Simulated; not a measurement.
A plane-wave DFT run (scalar-relativistic PAW potentials unless the input names others): input and command.

```yaml
crystal:
  lattice:
    - [2.4656258801, 0.0, 0.0]
    - [-1.2328129401, 2.1341717703, 0.0]
    - [0.0, 0.0, 26.6642703175]
  atoms:
    - { symbol: C, position: [0.6666996623, 0.3333993246, 0.3187786464] }
    - { symbol: C, position: [0.3333003377, 0.6666006754, 0.3187786464] }
    - { symbol: C, position: [0.0353846017, 0.0566721533, 0.4451260633] }
    - { symbol: C, position: [0.7019091062, 0.3897902446, 0.4451347546] }
    - { symbol: C, position: [0.7310876154, 0.4092210095, 0.5715086426] }
    - { symbol: C, position: [0.3971871158, 0.7425007663, 0.5715167265] }
    - { symbol: O, position: [0.9249458565, 0.9473355669, 0.680467034], spin: 1.0 }
    - { symbol: H, position: [0.9229354039, 1.2851882332, 0.700893772] }
basis:
  ecutwfc: 30
kpoints:
  mp_grid: { grid: [12, 12, 1] }
hamiltonian:
  xc: pbe
  dispersion: d3bj
scf:
  occupations: { method: gaussian, width: 0.05 }
  max_iter: 60
output:
  forces: true
  eigenvalues: true
magnetization:
  spin_polarized: true
efield:
  axis: 3
  dipole_correction: true
  ramp_width: 0.04
```

```bash
dft run input.yaml --threads 2 --pin off --max-ram 5120MiB --backend cpu --events-out ev --progress --plain --runs-dir out
```

Abridged log:
```
Basis set: ecut = 30 eV, 23 PW (Γ), exchange–correlation on 16×16×96 points (8 copies of the dense FFT grid, shifted against one another)
Bands: 23, of which v1, the nominal top of the filled ones, is band 16 counted from 1 (15 counted from 0)
Symmetry: 1 space group operations
k-points: 74 of 144 (time reversal used)
SCF iter   1: F=—  HF=-1808.805959 eV  |F-HF|=—  |Δ(HF+E_count)|=         —  Δρ=1.96e-1 (↑1.96e-1 ↓1.57e-1) dr2=5.93e2  dr2_m=8.72e-1  M=0.147 μB ∫|m|=0.169 μB  β_m=0.30  ethr=3.10e-3  p=-0.002 e·Å  D=-3.05e-3 V/Å  ΔV_dip=0.08 eV  dr2_dipole=1.26e1  V_vac-E_F(+/−)=-2.32/-2.42 eV  ⟨swp⟩=1.0  Hψ=7708  notcnv=0
efield: sawtooth ramp at fractional position 0.9898 (placed from the atoms, in the widest stretch of the axis that holds none; the zero of the levels goes with the place), width 0.0400; the density the first Hamiltonian is built on has a dipole p = -0.002 e·Å; the dipole correction subtracts the counter field D = -3.05e-3 V/Å, which shifts the + side's vacuum level by +0.08 eV against the − side's; the planar-averaged density in the ramp window peaks in size at 1.6e-3 e/Å³
spin=Collinear: LDOS preconditioning applied to the charge; magnetization (m = ρ↑ − ρ↓) channel mixes plain (no charge-response kernel on spin).
SCF iter   2: F=—  HF=-1743.347090 eV  |F-HF|=—  |Δ(HF+E_count)|=    6.55e1  Δρ=1.41e-1 (↑1.41e-1 ↓1.14e-1) dr2=4.36e2  dr2_m=4.35e-1  M=0.135 μB ∫|m|=0.137 μB  β_m=0.30  ethr=3.10e-3  p=0.374 e·Å  D=4.82e-1 V/Å  ΔV_dip=-12.85 eV  dr2_dipole=4.25e2  V_vac-E_F(+/−)=-4.82/7.85 eV  ⟨swp⟩=3.3  Hψ=8820  notcnv=0  defer=241  κ⁻¹=1.0e0(r=1)
SCF iter   3: F=—  HF=-1732.066235 eV  |F-HF|=—  |Δ(HF+E_count)|=    1.13e1  Δρ=1.24e-1 (↑1.24e-1 ↓1.06e-1) dr2=4.23e2  dr2_m=2.11e-1  M=0.105 μB ∫|m|=0.105 μB  β_m=0.30  ethr=3.10e-3  p=0.569 e·Å  D=7.34e-1 V/Å  ΔV_dip=-19.56 eV  dr2_dipole=5.16e2  V_vac-E_F(+/−)=-4.58/13.73 eV  ⟨swp⟩=3.8  Hψ=7811  notcnv=0  defer=233  κ⁻¹=4.6e-3(r=2)
SCF iter   4: F=—  HF=-1724.298373 eV  |F-HF|=—  |Δ(HF+E_count)|=    7.77e0  Δρ=1.02e-1 (↑1.02e-1 ↓9.15e-2) dr2=2.38e2  dr2_m=1.05e-1  M=0.032 μB ∫|m|=0.039 μB  β_m=0.30  ethr=3.10e-3  p=1.324 e·Å  D=1.71e0 V/Å  ΔV_dip=-45.52 eV  dr2_dipole=3.20e2  V_vac-E_F(+/−)=-0.66/39.10 eV  ⟨swp⟩=7.9  Hψ=14823  notcnv=0  defer=291  κ⁻¹=1.6e-3(r=3)
SCF iter   5: F=—  HF=-1713.482183 eV  |F-HF|=—  |Δ(HF+E_count)|=    1.08e1  Δρ=9.71e-2 (↑9.71e-2 ↓9.00e-2) dr2=3.12e2  dr2_m=5.20e-2  M=0.018 μB ∫|m|=0.020 μB  β_m=0.30  ethr=3.10e-3  p=1.081 e·Å  D=1.39e0 V/Å  ΔV_dip=-37.18 eV  dr2_dipole=2.59e2  V_vac-E_F(+/−)=3.33/38.98 eV  ⟨swp⟩=7.6  Hψ=12192  notcnv=0  defer=334  κ⁻¹=1.5e-3(r=4)
SCF iter   6: F=—  HF=-1706.952643 eV  |F-HF|=—  |Δ(HF+E_count)|=    6.53e0  Δρ=8.94e-2 (↑8.94e-2 ↓8.41e-2) dr2=4.54e2  dr2_m=2.53e-2  M=0.017 μB ∫|m|=0.019 μB  β_m=0.30  ethr=3.10e-3  p=1.525 e·Å  D=1.97e0 V/Å  ΔV_dip=-52.43 eV  dr2_dipole=6.86e2  V_vac-E_F(+/−)=-3.76/47.62 eV  ⟨swp⟩=7.6  Hψ=12230  notcnv=0  defer=246  κ⁻¹=8.5e-4(r=5)
SCF iter   7: F=—  HF=-1718.918618 eV  |F-HF|=—  |Δ(HF+E_count)|=    1.20e1  Δρ=8.50e-2 (↑8.50e-2 ↓8.18e-2) dr2=3.90e2  dr2_m=1.23e-2  M=0.007 μB ∫|m|=0.008 μB  β_m=0.30  ethr=3.10e-3  p=2.892 e·Å  D=3.73e0 V/Å  ΔV_dip=-99.44 eV  dr2_dipole=7.78e2  V_vac-E_F(+/−)=-5.61/93.43 eV  ⟨swp⟩=8.9  Hψ=15511  notcnv=0  defer=428  κ⁻¹=8.5e-4(r=6)
SCF iter   8: F=—  HF=-1728.657312 eV  |F-HF|=—  |Δ(HF+E_count)|=    9.74e0  Δρ=8.40e-2 (↑8.40e-2 ↓8.19e-2) dr2=5.95e2  dr2_m=5.91e-3  M=0.010 μB ∫|m|=0.011 μB  β_m=0.30  ethr=3.10e-3  p=3.224 e·Å  D=4.16e0 V/Å  ΔV_dip=-110.86 eV  dr2_dipole=1.21e3  V_vac-E_F(+/−)=-6.62/105.04 eV  ⟨swp⟩=8.1  Hψ=13066  notcnv=0  defer=380  κ⁻¹=7.5e-4(r=7)
   ...
SCF iter  26: F=—  HF=-1657.296607 eV  |F-HF|=—  |Δ(HF+E_count)|=   6.75e-4  Δρ=1.42e-4 (↑1.42e-4 ↓1.41e-4) dr2=1.26e-3  dr2_m=4.03e-9  M= 0.000 μB ∫|m|=0.000 μB  β_m=0.92  ethr=7.39e-6  p=-0.037 e·Å  D=-4.75e-2 V/Å  ΔV_dip=1.27 eV  dr2_dipole=8.82e-4  V_vac-E_F(+/−)=18.78/17.70 eV  ⟨swp⟩=2.2  Hψ=5375  notcnv=0  defer=295
SCF iter  27: F=—  HF=-1657.296383 eV  |F-HF|=—  |Δ(HF+E_count)|=   2.24e-4  Δρ=6.17e-5 (↑6.17e-5 ↓6.17e-5) dr2=3.41e-4  dr2_m=1.50e-10  M= 0.000 μB ∫|m|=0.000 μB  β_m=0.96  ethr=4.05e-6  p=-0.033 e·Å  D=-4.31e-2 V/Å  ΔV_dip=1.15 eV  dr2_dipole=1.44e-5  V_vac-E_F(+/−)=18.73/17.78 eV  ⟨swp⟩=1.8  Hψ=3743  notcnv=0  defer=295
SCF iter  28: F=—  HF=-1657.296337 eV  |F-HF|=—  |Δ(HF+E_count)|=   4.55e-5  Δρ=2.89e-5 (↑2.88e-5 ↓2.89e-5) dr2=4.14e-5  dr2_m=4.35e-11  M= 0.000 μB ∫|m|=0.000 μB  β_m=0.98  ethr=1.10e-6  p=-0.032 e·Å  D=-4.18e-2 V/Å  ΔV_dip=1.12 eV  dr2_dipole=9.00e-7  V_vac-E_F(+/−)=18.74/17.82 eV  ⟨swp⟩=1.4  Hψ=3314  notcnv=0  defer=295
SCF iter  29: F=—  HF=-1657.296320 eV  |F-HF|=—  |Δ(HF+E_count)|=   1.71e-5  Δρ=1.63e-5 (↑1.63e-5 ↓1.63e-5) dr2=8.75e-6  dr2_m=3.29e-11  M=0.000 μB ∫|m|=0.000 μB  β_m=0.99  ethr=1.34e-7  p=-0.031 e·Å  D=-4.05e-2 V/Å  ΔV_dip=1.08 eV  dr2_dipole=1.24e-6  V_vac-E_F(+/−)=18.73/17.85 eV  ⟨swp⟩=2.1  Hψ=4633  notcnv=0  defer=295
SCF iter  30: F=—  HF=-1657.296315 eV  |F-HF|=—  |Δ(HF+E_count)|=   4.66e-6  Δρ=5.53e-6 (↑5.53e-6 ↓5.52e-6) dr2=2.79e-6  dr2_m=9.38e-12  M=0.000 μB ∫|m|=0.000 μB  β_m=1.00  ethr=2.82e-8  p=-0.031 e·Å  D=-3.96e-2 V/Å  ΔV_dip=1.06 eV  dr2_dipole=4.39e-9  V_vac-E_F(+/−)=18.73/17.86 eV  ⟨swp⟩=2.6  Hψ=5458  notcnv=0  defer=307
SCF iter  31: F=—  HF=-1657.296315 eV  |F-HF|=—  |Δ(HF+E_count)|=   4.03e-7  Δρ=2.20e-6 (↑2.19e-6 ↓2.20e-6) dr2=3.01e-7  dr2_m=9.20e-13  M=0.000 μB ∫|m|=0.000 μB  β_m=1.00  ethr=8.99e-9  p=-0.031 e·Å  D=-3.95e-2 V/Å  ΔV_dip=1.05 eV  dr2_dipole=1.89e-8  V_vac-E_F(+/−)=18.72/17.87 eV  ⟨swp⟩=1.6  Hψ=3390  notcnv=0  defer=307
SCF iter  32: F=-1657.296315 eV  HF=-1657.296315 eV  |F-HF|=2.09e-8  |Δ(HF+E_count)|=   6.60e-8  Δρ=6.03e-7 (↑5.97e-7 ↓6.03e-7) dr2=2.28e-8  dr2_m=2.36e-13  M= 0.000 μB ∫|m|=0.000 μB  β_m=1.00  ethr=3.23e-10  p=-0.031 e·Å  D=-3.95e-2 V/Å  ΔV_dip=1.05 eV  dr2_dipole=1.69e-10  V_vac-E_F(+/−)=18.72/17.87 eV  ⟨swp⟩=11.0  Hψ=21388  notcnv=0
SCF iter  33: F=-1657.296315 eV  HF=-1657.296315 eV  |F-HF|=3.15e-9  |Δ(HF+E_count)|=   3.09e-9  Δρ=3.01e-7 (↑3.01e-7 ↓3.00e-7) dr2=3.79e-9  dr2_m=5.12e-15  M= 0.000 μB ∫|m|=0.000 μB  ethr=7.36e-11  p=-0.031 e·Å  D=-3.95e-2 V/Å  ΔV_dip=1.05 eV  dr2_dipole=2.22e-11  V_vac-E_F(+/−)=18.72/17.87 eV  ⟨swp⟩=2.0  Hψ=8076  notcnv=0
SCF 1 converged in 33 iterations: F = -1657.296315 eV  dr2 = 3.79e-9
WARN: the starting moments were not kept: the SCF closed with an absolute magnetisation of 5.5e-8 μB, where they sum to 1 μB in size (1 site). That is at most 0.1 of that sum. Measured as dr2_m measures the in/out step, that magnetisation stands 1.3e-16 eV from none, at or under the dr2_threshold of 1.0e-7 eV: it is no larger than a step whose dr2_m would equal this threshold. The system may hold no moment; this SCF shows only that its start led to no more than that. To try another start: raise the starting moments (crystal.atoms[].spin, magnetization.per_species, magnetization.initial_magneti ...
SCF converged after 33 iterations
an eigenvalue changed by more than its tolerance at an iteration that met the thresholds in force, so the SCF went on 1 time: the last check found none over its tolerance
Magnetization:  0.0000 μB (15.5000 up, 15.5000 down)
Absolute magnetization: 0.0000 μB (∫|ρ↑−ρ↓|, with the PAW one-centre terms)
Spin contamination: 0.0000 ħ² per cell (⟨S²⟩ above its minimum at these occupations)
Per-site moments (μB) at R_I (Å): [(0.0, 0.58701342), (0.0, 0.58701342), (0.0, 0.58700373), (0.0, 0.58700373), (0.0, 0.58662929), (0.0, 0.58662929), (0.0, 0.41129891), (0.0, 0.41129891)]
Free energy (F): -1657.296315 eV
Harris-Foulkes:  -1657.296315 eV  (|F-HF|=3.15e-9)
Internal energy: -1657.293161 eV  (E = F + TS)
E sigma→0 (E₀):  -1657.294738 eV
Entropy (-TS):   -0.003153 eV (-0.394 meV/atom)
Fermi energy:    1.019056 eV
Dipole field:    D = -0.039473 V/Å  (p = -0.030607 e·Å, saw-weighted, corrected)
Work function:   Φ+ = 18.7247 eV (in doubt: plateau slope 7.2e-1 eV/Å)   Φ− = 17.8663 eV (in doubt: plateau slope 4.7e-1 eV/Å)
Levels:          The Fermi level and band energies are counted from a zero that moves with the ramp; work functions are not
Vacuum region:   at the solve's end the planar-averaged density reaches 2.57e-3 e/Å³ inside the ramp window [0.9523, 0.0673] (bound 1e-5 e/Å³)
  E_disp       = -0.941334  (pairwise vdW)
--- Forces (eV/Å), atoms counted from 1 ---
  atom   1  C      0.02160048     0.08109200     2.29018971
  atom   2  C     -0.01394654     0.00382744     2.32069749
  atom   3  C     -0.00692170    -0.02795315     0.00449357
  atom   4  C      0.01163409    -0.03964476    -0.00959417
  atom   5  C     -0.32139733     0.00227392     2.92324416
  atom   6  C      0.27429615    -0.13546447     2.88499156
  atom   7  O     22.52785785   -38.28758731   -45.36278014
  atom   8  H    -22.49308479    38.40340785    35.02158294
```

Task: What is wrong with this input?

Result: The fault is a cutoff far too low (basis.ecutwfc: 420 → 30, the first being the value of the sound run). Setting it back cures it. The log, from which this was withheld above, says: «Warning: basis.ecutwfc = 30 eV is below the records' recommended 420 eV, and the density's cutoff is lower with it unless basis.ecutrho_ratio is high enough to keep the records' density cutoff: compare with a run at a higher cutoff» «WARN: efield: at this solve's end the planar-averaged density reaches 2.57e-3 e/Å³ inside the ramp window [0.9523, 0.0673] (bound 1e-5 e/Å³); the window's nearer edge stands 6.70 Å from this solve's nearest atom along the axis. Its work functions, free energy, forces, stress, dipole, levels and responses can be off …» The run converged all the same, with an energy at zero smearing 53.7 eV/atom above the reference's, largest force 63.492 eV/Å, no gap on the mesh, so convergence alone doesn't show that an input is right. A reference run on usual settings, whose relaxation ended at this geometry, converged, and the end of its own relaxation has largest force 0.015 eV/Å, no gap on the mesh.

The run took 2.9 s on 2 threads of Intel(R) Xeon(R) 6975P-C (Granite Rapids), on a shared host, peak memory 0.31 GiB.